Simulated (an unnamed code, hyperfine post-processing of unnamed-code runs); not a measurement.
# A contact shift by hand: 25Mg in MgCrF6

A spin-polarised calculation (DFT, PBEsol+U, plane-wave PAW, default files (PAW set soft_2), collinear spin, scalar-relativistic; the unnamed code) with all Cr moments parallel (S = 1 each) puts a spin density ρ↑ − ρ↓ of 0.1244 e/Å³, counted along the moments, at one Mg nucleus (3 Cr through links of 103° (6)). Take g = 2, spin-only moments and Θ = 0 K (a pure Curie law); γ/2π of 25Mg is -2.6083 MHz/T.

**Task.** Find the contact field, the hyperfine constant and the contact shift at 298 K and 400 K, supposing that the crystal is a paramagnet with these local moments at both.

1. A spin density ρ_s carries a moment density μB ρ_s, and the contact field is B_c = (2μ₀/3) μB ρ_s. For 1 e/Å³ that is 7.769 T, so B_c = 0.9665 T.

2. With H = A S·I summed over the ions, A = γB_c/(2πS) = -2.6083 × 0.9665 / 1 = -2.52 MHz.

3. In a field B0 the paramagnet reaches only a fraction of saturation, M/M_sat = g μB (S + 1) B0 / [3 k_B (T − Θ)]. At 298 K this is 3.0054e-03 per tesla, or 3.52 % at 11.7 T.

4. The shift is that fraction of B_c over B0, so B0 drops out: δ = 0.9665 × 3.0054e-03 × 10⁶ = 2900 ppm at 298 K.

5. At 400 K it scales by (298 − Θ)/(400 − Θ) = 0.745, to 2160 ppm.

6. The sign says that the spin at the nucleus is parallel to the Cr moments, as where half-filled orbitals delocalise onto the site. Over this level and the 2 others of the session's ladder with the same moment and an open gap (any hybrids aside), the field runs from 0.912 to 1.09 T. Orbital and pseudocontact parts are not included.

Cost of the run (unnamed code, SCF and fields at the nuclei, PBEsol+U, spin-polarised, MgCrF6, 16 atoms, k-mesh 3×5×5, cutoff 420 eV): 51 s of wall time on 4 threads of Intel Xeon Platinum 8488C (Sapphire Rapids), shared host.

[Hosts, paths, dates, database ids (printed as entryN), source tags and the programs' standing remarks are cut or masked in the printed files.]
